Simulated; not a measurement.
Sn: the effect of functional

Crystal: Sn.

```
Sn
1.0
    -1.70320    1.75155    2.30674
     1.70320   -1.75155    2.30674
     1.70320    1.75155   -2.30674
Sn
1
Cartesian
  0.0000 0.0000 0.0000
```

This isn't the form of Sn at room conditions, which is tetragonal (white tin).

The cell isn't the ideal one: volume scaled by 0.96.

Alike in all runs:

```yaml
Program: an electronic-structure code
Task: single point
Potentials_or_basis: all-electron LAPW, scalar-relativistic
Basis_error_allowed: 0.001 eV/atom
k_mesh: 11 × 11 × 11
Occupations: fermi-dirac, width 0.05 eV
Spin: no spin polarisation
```

```tsv
functional	cutoff	pressure (GPa)
LDA	161 eV (chosen from the basis error)	-3.2
PBEsol	161 eV (chosen from the basis error)	-1.8
r2SCAN	160 eV (chosen from the basis error)	?
```

Problem. What does the run with functional r2SCAN give?

Solution. Pressure -0.3 GPa.

Wall time of the runs: PBEsol single point, 31 s; r2SCAN single point, 39 s; LDA single point, 41 s. They ran on one thread of Intel Xeon at 2.5 GHz (Skylake/Cascade Lake). This isn't a like-for-like benchmark. The hosts were shared with other jobs. The program was a development build.
